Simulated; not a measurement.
**Spin–orbit splittings in BiSe**

```
Bi Se
1.0
     0.00000    3.08006    3.08006
     3.08006    0.00000    3.08006
     3.08006    3.08006    0.00000
Bi Se
1 1
Direct
  0.00000 0.00000 0.00000
  0.50000 0.50000 0.50000
```

Atom numbers follow the list: Bi1, Se2.

Structure from Materials Project entry mp-568844 (possibly hypothetical), not relaxed further.

Levels of theory: DFT, PBE, all-electron LAPW, scalar-relativistic; DFT, PBE, all-electron LAPW, Dirac equation with spin-orbit coupling.

The runs use a Γ-centred 9×9×9 k mesh, Fermi–Dirac smearing of 0.03 eV, basis error target 1 meV/atom, no spin polarisation.

Levels between -8 and 5 eV, each run counted from its own valence-band top where it has a gap, else its Fermi level. Scalar levels are listed once for both spins; with the coupling every spinor state is counted. Levels near the edges of the range can cross them.

Task: At Γ (0.000, 0.000, 0.000) the scalar-relativistic levels are -2.93 (×3), 2.50 (×3). What are they with spin–orbit coupling?

Result: -3.29 (×2), -2.41 (×4), 1.11 (×2), 3.55 (×4).

Task: At W (0.500, 0.250, 0.750) the scalar-relativistic levels are -5.31 (×2), -2.01, -0.12, 3.53 (×2). What are they with spin–orbit coupling?

Result: -5.30 (×2), -4.91 (×2), -1.72 (×2), -0.07 (×2), 3.61 (×2), 4.01 (×2).

Cost: of two timed runs behind this (inputs of 2 atoms), the shorter took 16 s of wall time and the longer 2.6 min, on one thread of Arm Neoverse V1. Launch command: `dft run input.yaml --threads 1 --pin off --max-ram 2048MiB --backend cpu --events-out ev --progress --plain --runs-dir out`. The hosts were shared, and the program was a development build.
